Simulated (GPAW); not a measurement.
# EuS (Fm-3m) in GPAW: equation of state with LDA

Aim: the equation of state of EuS with LDA.

Program: GPAW 26.7.0. These are calculated values, not measurements. Logs are shortened: lines on timing, memory, paths and dates and some standing lists are left out, and cuts for length are marked. The log counts tension as positive stress, the text compression.

### Step 1. Starting point

The structure is cubic, space group Fm-3m (No. 225). Conventional cell: a = 5.957 Å, b = 5.957 Å, c = 5.957 Å, α = 90.00°, β = 90.00°, γ = 90.00°. Eu (site symmetry m-3m) has 6 S at 2.98 Å as nearest neighbours. Around S (site symmetry m-3m) lie 6 Eu at 2.98 Å.

### Step 2. Equation of state, LDA, collinear spin, ferromagnetic start

The input, run.py:

```python
from ase import Atoms
from ase.eos import EquationOfState
from ase.io import Trajectory
from ase.units import GPa
from gpaw import GPAW, PW

atoms = Atoms(['Eu', 'S'],
              cell=[[0.0, 2.9785, 2.9785],
                    [2.9785, 0.0, 2.9785],
                    [2.9785, 2.9785, 0.0]],
              scaled_positions=[[0.0, 0.0, 0.0],
                                [0.5, 0.5, 0.5]],
              pbc=True)
atoms.set_initial_magnetic_moments([7.0, 0.0])

traj = Trajectory('eos.traj', 'w')
volumes, energies = [], []
for x in [0.94, 0.96, 0.98, 1.0, 1.02, 1.04, 1.06]:
    a = atoms.copy()
    a.set_cell(atoms.cell * x**(1 / 3), scale_atoms=True)
    calc = GPAW(mode=PW(800),
                xc='LDA',
                kpts={'size': (6, 6, 6), 'gamma': True},
                occupations={'name': 'fermi-dirac', 'width': 0.05},
                nbands=25,
                convergence={'density': 1e-05, 'energy': 1e-05},
                maxiter=150,
                txt=f'eos-{x:.2f}.txt')
    a.calc = calc
    energies.append(a.get_potential_energy(force_consistent=True))
    volumes.append(a.get_volume())
    p = -a.get_stress()[:3].mean() / GPa
    calc.write(f'eos-{x:.2f}.gpw')
    traj.write(a)
    print(f'{x:.2f} {volumes[-1]:10.4f} A^3 {energies[-1]:14.6f} eV {p:9.3f} GPa', flush=True)

v0, e0, B = EquationOfState(volumes, energies, eos='birchmurnaghan').fit()
print(f'V0 = {v0:.4f} A^3, E0 = {e0:.6f} eV, B0 = {B / GPa:.2f} GPa')
```

Potentials or basis: the program's PAW data sets (release 1.2.1) made for this functional, pw.

Launch:

```bash
$ OMP_NUM_THREADS=1 python run.py
```

Standard output:

```text
__  _  _
 | _ |_)|_||  |
 |__||  | ||/\| - 26.7.0

Input parameters:
  mode=PW(ecut=800.0),
  convergence={'density': 1e-05, 'energy': 1e-05},
  kpts=MonkhorstPack(size=(6, 6, 6), gamma=True),
  maxiter=150,
  nbands=25,
  occupations=Occupations(name='fermi-dirac', width=0.05),
  xc=XC(name='LDA')

Diagonalizing LCAO Hamiltonian
Converting LCAO to pw mode

                S

       Eu

Atoms  # Å, Bohr magnetons
|   | symbol |        x |        y |        z |    initial magnetic moments |
|---|--------|----------|----------|----------|-----------------------------|
| 0 |     Eu | 0.000000 | 0.000000 | 0.000000 | ( 0.0000,  0.0000,  7.0000) |
| 1 |      S | 2.917697 | 2.917697 | 2.917697 | ( 0.0000,  0.0000,  0.0000) |

Unit cell  # Å
| periodic |        x |        y |        z |  lengths |    angles |
|----------|----------|----------|----------|----------|-----------|
|      yes | 0.000000 | 2.917697 | 2.917697 | 4.126247 | 60.000000 |
|      yes | 2.917697 | 0.000000 | 2.917697 | 4.126247 | 60.000000 |
|      yes | 2.917697 | 2.917697 | 0.000000 | 4.126247 | 60.000000 |

Number of symmetries: 48
Symmetry operations  # r_c * U_cc + t_c -> r_c
|    | kind |            matrix            |
|----|------|------------------------------|
|  0 |  σ   |  1, 0, 0,  1, 0,-1,  1,-1, 0 |
|  1 |  C2  |  1, 0, 0,  1,-1, 0,  1, 0,-1 |
|  2 |  E   |  1, 0, 0,  0, 1, 0,  0, 0, 1 |
|  3 |  σ   |  1, 0, 0,  0, 0, 1,  0, 1, 0 |
|  4 |  C4  |  1, 0,-1,  1, 0, 0,  1,-1, 0 |
|  5 |  S6  |  1, 0,-1,  1,-1, 0,  1, 0, 0 |
|  6 |  σ   |  1, 0,-1,  0, 1,-1,  0, 0,-1 |
|  7 |  C3  |  1, 0,-1,  0, 0,-1,  0, 1,-1 |
|  8 |  S6  |  1,-1, 0,  1, 0, 0,  1, 0,-1 |
|  9 |  C4  |  1,-1, 0,  1, 0,-1,  1, 0, 0 |
| 10 |  C3  |  1,-1, 0,  0,-1, 1,  0,-1, 0 |
| 11 |  σ   |  1,-1, 0,  0,-1, 0,  0,-1, 1 |
| 12 |  σ   |  0, 1, 0,  1, 0, 0,  0, 0, 1 |
| 13 |  C4  |  0, 1, 0,  0, 1,-1, -1, 1, 0 |
| 14 |  C3  |  0, 1, 0,  0, 0, 1,  1, 0, 0 |
| 15 |  S6  |  0, 1, 0, -1, 1, 0,  0, 1,-1 |
| 16 |  C2  |  0, 1,-1,  1, 0,-1,  0, 0,-1 |
| 17 |  σ   |  0, 1,-1,  0, 1, 0, -1, 1, 0 |
| 18 |  S4  |  0, 1,-1,  0, 0,-1,  1, 0,-1 |
| 19 |  C4  |  0, 1,-1, -1, 1, 0,  0, 1, 0 |
| 20 |  C3  |  0, 0, 1,  1, 0, 0,  0, 1, 0 |
| 21 |  σ   |  0, 0, 1,  0, 1, 0,  1, 0, 0 |
| 22 |  S6  |  0, 0, 1,  0,-1, 1, -1, 0, 1 |
| 23 |  C4  |  0, 0, 1, -1, 0, 1,  0,-1, 1 |
| 24 |  S4  |  0, 0,-1,  1, 0,-1,  0, 1,-1 |
| 25 |  C3  |  0, 0,-1,  0, 1,-1,  1, 0,-1 |
| 26 |  C2  |  0, 0,-1,  0,-1, 0, -1, 0, 0 |
| 27 |  S6  |  0, 0,-1, -1, 0, 0,  0,-1, 0 |
| 28 |  S4  |  0,-1, 1,  1,-1, 0,  0,-1, 0 |
| 29 |  C4  |  0,-1, 1,  0, 0, 1, -1, 0, 1 |
| 30 |  C2  |  0,-1, 1,  0,-1, 0,  1,-1, 0 |
| 31 |  σ   |  0,-1, 1, -1, 0, 1,  0, 0, 1 |
| 32 |  C3  |  0,-1, 0,  1,-1, 0,  0,-1, 1 |
| 33 |  S6  |  0,-1, 0,  0, 0,-1, -1, 0, 0 |
| 34 |  S4  |  0,-1, 0,  0,-1, 1,  1,-1, 0 |
| 35 |  C2  |  0,-1, 0, -1, 0, 0,  0, 0,-1 |
| 36 |  C2  | -1, 1, 0,  0, 1, 0,  0, 1,-1 |
| 37 |  S6  | -1, 1, 0,  0, 1,-1,  0, 1, 0 |
| 38 |  S4  | -1, 1, 0, -1, 0, 1, -1, 0, 0 |
| 39 |  C3  | -1, 1, 0, -1, 0, 0, -1, 0, 1 |
| 40 |  S6  | -1, 0, 1,  0, 0, 1,  0,-1, 1 |
| 41 |  C2  | -1, 0, 1,  0,-1, 1,  0, 0, 1 |
| 42 |  C3  | -1, 0, 1, -1, 1, 0, -1, 0, 0 |
| 43 |  S4  | -1, 0, 1, -1, 0, 0, -1, 1, 0 |
| 44 |  C2  | -1, 0, 0,  0, 0,-1,  0,-1, 0 |
| 45 |  i   | -1, 0, 0,  0,-1, 0,  0, 0,-1 |
| 46 |  σ   | -1, 0, 0, -1, 1, 0, -1, 0, 1 |
| 47 |  C2  | -1, 0, 0, -1, 0, 1, -1, 1, 0 |

BZ-sampling:
  Number of BZ points: 216
  Number of IBZ points: 16

  Monkhorst-Pack size: [6, 6, 6]
  Monkhorst-Pack shift: [0.08333333333333333, 0.08333333333333333, 0.08333333333333333]

K-points  # in reciprocal-cell coordinates
|     |                                coordinates |     weight |
|-----|--------------------------------------------|------------|
|   0 | (  0.00000000,   0.00000000,   0.00000000) | 0.00462963 |
|   1 | (  0.16666667,   0.16666667,   0.00000000) | 0.02777778 |
|   2 | (  0.16666667,   0.16666667,   0.16666667) | 0.03703704 |
|   3 | (  0.33333333,   0.16666667,   0.16666667) | 0.05555556 |
|   4 | (  0.33333333,   0.33333333,  -0.33333333) | 0.05555556 |
|   5 | (  0.33333333,   0.33333333,   0.00000000) | 0.02777778 |
|   6 | (  0.33333333,   0.33333333,   0.16666667) | 0.11111111 |
|   7 | (  0.33333333,   0.33333333,   0.33333333) | 0.03703704 |
|   8 | (  0.50000000,   0.33333333,  -0.33333333) | 0.11111111 |
|   9 | (  0.50000000,   0.33333333,  -0.16666667) | 0.05555556 |
| ... |                                            |            |
|  15 | (  0.50000000,   0.50000000,   0.50000000) | 0.01851852 |

Plane wave coefficients: 2637
Cutoff: 800.0 eV

Spin-components: 2 (collinear spins)
Bands:           25
Projectors:      13
Spin-degeneracy: 1
Datatype:        complex128

Parallelization:
  kpt:    1
  domain: 1
  band:   1

Density:
  Valence electrons: 23.0
  Components: 2
  Grid points: [27 27 27]
  Charge: 0.0  # |e|

Potential:
  Grid points: [27 27 27]

species:
  Eu:
    name:    Europium
    Z:       63.0
    valence: 17
    core:    46
    charge:  0.0  # [|e|]
    compensation charges:
      type: gauss
      rc: 0.35  # [Å]
      lmax: 2
    cutoffs:
      filter: 1.17  # [Å]
      core: 1.91  # [Å]
    projectors
    | kind |    occ | energy [eV] | rcut [Å] |
    |------|--------|-------------|----------|
    |   5s |  2.000 |     -44.795 |    1.164 |
    |   6s |  2.000 |      -3.765 |    1.164 |
    |   5p |  6.000 |     -23.876 |    1.164 |
    |   6p |  0.000 |      -1.244 |    1.164 |
    |   5d |  0.000 |      -1.713 |    1.164 |
    |   4f |  7.000 |      -2.913 |    1.164 |
    |    d |        |      25.499 |    1.164 |
    |    f |        |      24.299 |    1.164 |

    Using partial waves for Eu as LCAO basis

  S:
    name:    Sulfur
    Z:       16.0
    valence: 6
    core:    10
    charge:  0.0  # [|e|]
    compensation charges:
      type: gauss
      rc: 0.24  # [Å]
      lmax: 2
    cutoffs:
      filter: 1.77  # [Å]
      core: 1.66  # [Å]
    projectors
    | kind |    occ | energy [eV] | rcut [Å] |
    |------|--------|-------------|----------|
    |   3s |  2.000 |     -17.278 |    0.974 |
    |   3p |  4.000 |      -7.106 |    0.979 |
    |    s |        |       9.933 |    0.974 |
    |    p |        |      20.105 |    0.979 |
    |    d |        |       0.000 |    0.900 |

    Using partial waves for S as LCAO basis

Reference energy: -305704.514845  # eV

eigensolver:
  PPCG
  Converge bands: occupied
  niter=2

density mixing:
  MSR1-Mixer
  Pratt-step length: 0.05
  Maximum mixing coefficient: 0.75
  Old densities: 10
  SVD Regularization: 0.005
  Good broyden scale: 1.0
  Trust region scale: 1.0
  Backstep threshold: 4.0
  History deletion threshold: 6.0
  Fourier metric: weight=20.0, sigma=0.015

occupation numbers:
  Fermi-Dirac:
    width: 0.0500  # eV

poisson solver:
  ecut: 6400.0  # eV

xc functional:
  name: None

convergence criteria:
- Maximum integral of absolute [dens]ity change: 1e-05 electrons / valence electron
- Maximum [total energy] change in last 3 cyles: 1e-05 eV / valence electron
- Maximum integral of absolute [eigenst]ate change: 4e-08 eV^2 / valence electron
maximum number of iterations: 150

SCF iterations
|iter     | |      energy | eigst |  dens |  magmom |
|---------|-|-------------|-------|-------|---------|
|iter:   1| |  -20.556008 | -0.38 |       |  +7.0093|
|iter:   2| |  -19.569054 | -1.55 | -0.80 |  +6.9620|
|iter:   3| |  -19.374024 | -2.20 | -1.14 |  +6.9434|
|iter:   4| |  -19.299046 | -1.96 | -1.33 |  +6.9309|
|iter:   5| |  -19.283971 | -3.64 | -1.44 |  +6.9250|
|iter:   6| |  -19.265347 | -2.83 | -1.56 |  +6.9185|
|iter:   7| |  -19.267930 | -3.64 | -2.06 |  +6.9254|
|iter:   8| |  -19.265085 | -3.84 | -2.13 |  +6.9347|
|iter:   9| |  -19.264840 | -4.38 | -2.58 |  +6.9358|
|iter:  10| |  -19.264857 | -6.15 | -3.33 |  +6.9333|
|iter:  11| |  -19.264857c| -7.28 | -3.57 |  +6.9302|
|iter:  12| |  -19.264857c| -7.92c| -4.47 |  +6.9299|
|iter:  13| |  -19.264858c| -8.39c| -4.76 |  +6.9300|
|iter:  14| |  -19.264858c| -8.76c| -5.50c|  +6.9300|

Converged in 14 steps
Energy contributions relative to reference atoms: (reference = -305704.514845)

Energy contributions:
  Kinetic:           8.821327
  Coulomb:          -8.965796
  Zero:              0.323365
  External:          0.000000
  Xc:              -19.437117
  Entropy:          -0.013274
  Spinorbit:         0.000000
  ----------------------------
  Free energy:     -19.271495
  Extrapolated:    -19.264858

dipole moment: (-32.315183, -32.315183, -32.315183)  # |e|*Ang

Total magnetic moment: (0.000000, 0.000000, 6.930001)

Local magnetic moments
|        x |        y |         z |
|----------|----------|-----------|
| 0.000000 | 0.000000 |  6.578229 |  # Eu   0
| 0.000000 | 0.000000 | -0.050740 |  # S    1

Fermi level: 8.279
Eigenvalues  # (at kpt = [0.000, 0.000, 0.000])
| band index |      eig [eV] | occ [0-1] |      eig [eV] | occ [0-1] |
|------------|---------------|-----------|---------------|-----------|
|          0 |       -32.990 |     1.000 |       -30.100 |     1.000 |
|        ... |               |           |               |           |
|          2 |       -11.683 |     1.000 |        -9.492 |     1.000 |
|          3 |       -11.683 |     1.000 |        -9.492 |     1.000 |
|          4 |        -5.225 |     1.000 |        -5.178 |     1.000 |
|          5 |         5.576 |     1.000 |         5.805 |     1.000 |
|          6 |         5.576 |     1.000 |         5.805 |     1.000 |
|          7 |         5.576 |     1.000 |         5.805 |     1.000 |
[... 8 lines left out ...]
|         16 |         9.319 |     0.000 |        12.538 |     0.000 |
|         17 |         9.319 |     0.000 |        12.538 |     0.000 |
|        ... |               |           |               |           |
|         24 |        21.455 |     0.000 |        22.194 |     0.000 |

No gap
No difference between direct/indirect transitions

Stress tensor  # eV/Ang^3
|        x |         y |         z |
|----------|-----------|-----------|
| 0.031028 |  0.000000 |  0.000000 |
| 0.000000 |  0.031028 | -0.000000 |
| 0.000000 | -0.000000 |  0.031028 |

# Writing to eos-0.94.gpw (mode='')
```

Run time: 6.7 min. Hardware: 1 thread of Arm Neoverse V2, shared host; peak memory 0.54 GiB.

What came out:

| Property | Result |
| --- | --- |
| Equilibrium volume | 22.68 Å³/atom (rough: see the caveat) |
| Bulk modulus | 65 GPa (rough) |

Energy against volume, from the lowest point:
| volume (Å³/atom) | energy (meV/atom) |
| --- | --- |
| 24.838 | 0.00 |
| 25.367 | 17.67 |
| 25.895 | 38.12 |
| 26.424 | 60.99 |
| 26.952 | 85.98 |
| 27.481 | 112.90 |
| 28.009 | 141.50 |

Caveat: one-centre terms of the f shell are cut off; the minimum lies near or beyond the end of the volumes run; spin-orbit coupling is left out, which moves the levels of the heavy elements; without U or exact exchange the f levels are misplaced, which can close gaps and shift moments and volumes.
